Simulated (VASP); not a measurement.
**ScHO2: optical spectrum with PBE0+D4**

Crystal: ScHO2.

```
CELL_PARAMETERS angstrom
1.61659 0.93334 4.53092
-1.61659 0.93334 4.53092
0.00000 -1.86668 4.53092
ATOMIC_POSITIONS crystal
Sc 0.00460 0.00726 0.98360
O 0.41564 0.41851 0.40649
O 0.56505 0.59645 0.60064
H 0.49910 0.50683 0.49147
```

The cell comes from a database or a generator and needn't be the stable form of this composition.

The cell isn't the ideal one: atoms moved at random, drawn with an rms of 0.05 Å.

| Item | Value |
| --- | --- |
| Program | VASP 6.6.1 |
| Task | optical spectrum |
| Functional | PBE0 |
| Dispersion | D4 |
| Potentials or basis | VASP PAW PBE potentials, release 54 (Sc_sv, O, H) |
| Cutoff | 500 eV |
| k mesh | 4 × 4 × 4 |
| Occupations | fermi-dirac, width 0.02 eV |
| Spin | no spin polarisation |
| Grid for exact exchange (PRECFOCK) | Fast |
| Exchange at q = 0 | default |
| Further INCAR settings | ALGO = Normal; EDIFF = 1e-06; NBANDS = 14; IMIX = 1; AMIX = 0.4 |

| Quantity | Value |
| --- | --- |
| Pressure | -6.7 GPa |
| Largest force | 1.407 eV/Å |
| Band gap on the k mesh | 6.28 eV, indirect (least direct gap 6.96 eV) |
| Dispersion energy per atom | -0.155 eV |

Forces in eV/Å, atoms in the order of the input:
```
Sc  -0.181 -0.258  0.328
O   -0.049  0.020 -1.401
O    0.304  0.386  1.319
H   -0.074 -0.148 -0.246
```

Stress tensor (GPa, compression positive):
```
-7.19  0.31 -1.67
 0.31 -7.81 -1.78
-1.67 -1.78 -5.22
```

Levels at points of the mesh, in eV from the valence-band top:
```tsv
k point	band 10	band 11	band 12	band 13	band 14
(0.00, 0.00, 0.00)	-0.75	-0.73	0.00	7.07	7.34
(0.50, 0.00, 0.00)	-1.42	-1.17	-0.91	6.64	8.29
(0.00, 0.50, 0.00)	-1.49	-1.25	-0.90	6.77	8.30
(0.00, 0.00, 0.50)	-1.56	-1.31	-0.88	6.84	8.32
(0.50, 0.50, 0.00)	-1.90	-1.43	-0.63	6.41	8.44
(0.50, 0.00, 0.50)	-1.80	-1.48	-0.69	6.37	8.42
(0.00, 0.50, 0.50)	-1.67	-1.50	-0.81	6.28	8.40
(0.50, 0.50, 0.50)	-2.59	-0.20	-0.17	7.37	7.49
```

Dielectric function (mean over the directions given):
| energy (eV) | real part | imaginary part |
| --- | --- | --- |
| 0.29 | 1.58 | 0.00 |
| 1.28 | 1.59 | 0.00 |
| 2.35 | 1.62 | 0.00 |
| 3.35 | 1.68 | 0.00 |
| 4.42 | 1.79 | 0.01 |
| 5.42 | 2.00 | 0.02 |
| 6.49 | 2.65 | 0.07 |
| 7.49 | 4.54 | 1.44 |
| 8.56 | 0.43 | 1.54 |
| 9.56 | 0.54 | 0.77 |
| 10.63 | 0.38 | 0.42 |
| 11.63 | 0.44 | 0.03 |
| 12.70 | 0.75 | 0.06 |
| 13.70 | 0.72 | 0.12 |
| 14.77 | 0.70 | 0.01 |
| 15.77 | 0.81 | 0.00 |
| 16.84 | 0.87 | 0.00 |
| 17.84 | 0.91 | 0.00 |
| 18.91 | 0.94 | 0.00 |
| 19.98 | 0.96 | 0.00 |

Run time: 52 min on 1 thread of Intel(R) Xeon(R) Platinum 8259CL CPU @ 2.50GHz (Skylake/Cascade Lake), on a shared host, peak memory 0.23 GiB.

Caveat: the k mesh is coarse (spacing up to 0.57 Å⁻¹), so the values aren't converged, least of all with exact exchange; spectra need much finer meshes, so this one isn't converged; independent-particle spectra lack excitons; the PAW data sets were made with another functional, which shifts forces and pressure a little. A k mesh can miss the band edges.
